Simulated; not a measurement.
# Cu₂S: what symmetry allows forces and stress to be

```xyz
3
Lattice="0.0000 2.8875 2.9291 2.9291 0.0000 2.9291 2.9291 2.8875 0.0000" Properties=species:S:1:pos:R:3 pbc="T T T"
Cu    4.3937    4.3091    4.3937
Cu    1.4646    1.4217    1.4646
S     0.0000    0.0441    0.0000
```

Theory: DFT PBEsol, scalar-relativistic, plane waves, PAW.

Plane waves to 420 eV, a k mesh through Γ of 12×12×12 on the computed 3-atom cell and Gaussian smearing (0.10 eV); no spin polarisation.

This distorted cell has space group I4mm, with 8 operations.

Problem. Without a calculation: in which directions can each atom feel a force?

Solution. A force must be left unchanged by every operation that keeps its atom in place, so it lies in the space that those operations leave fixed. Atoms that the group maps onto each other feel forces of one size.
| atom | site symmetry | operations at the site | equivalent to atom | allowed force (Cartesian) |
| --- | --- | --- | --- | --- |
| Cu1 | 2mm. | 4 | 1 | along (0.00, 1.00, 0.00) |
| Cu2 | 2mm. | 4 | 1 | along (0.00, 1.00, 0.00) |
| S3 | 4mm | 8 | 3 | along (0.00, 1.00, 0.00) |

That leaves 2 independent force components of 9, tied by 1 condition that the forces sum to zero, so 1 remains. A relaxation in this cell that keeps the symmetry moves the atoms in these directions alone.

Problem. And the stress tensor?

Solution. It must be invariant under the point group, which leaves 2 independent components: yz, xz, xy vanish; xx = zz.

Problem. Do the computed values obey this?

Solution. Yes. Forces (eV/Å):
```
Cu1  0.000 -0.092  0.000
Cu2  0.000 -0.092  0.000
S3   0.000  0.184  0.000
```

Stress (GPa, compression positive, xx yy zz yz xz xy): -14.03 -13.81 -14.03 0.00 0.00 0.00. The program imposes the same operations on density, forces and stress, so this confirms the analysis and is no independent test of the calculation.

Time and hardware: the PBEsol single point behind this (3 atoms in its input) needed 9 s on one thread (processor not recorded). The program was a development build.
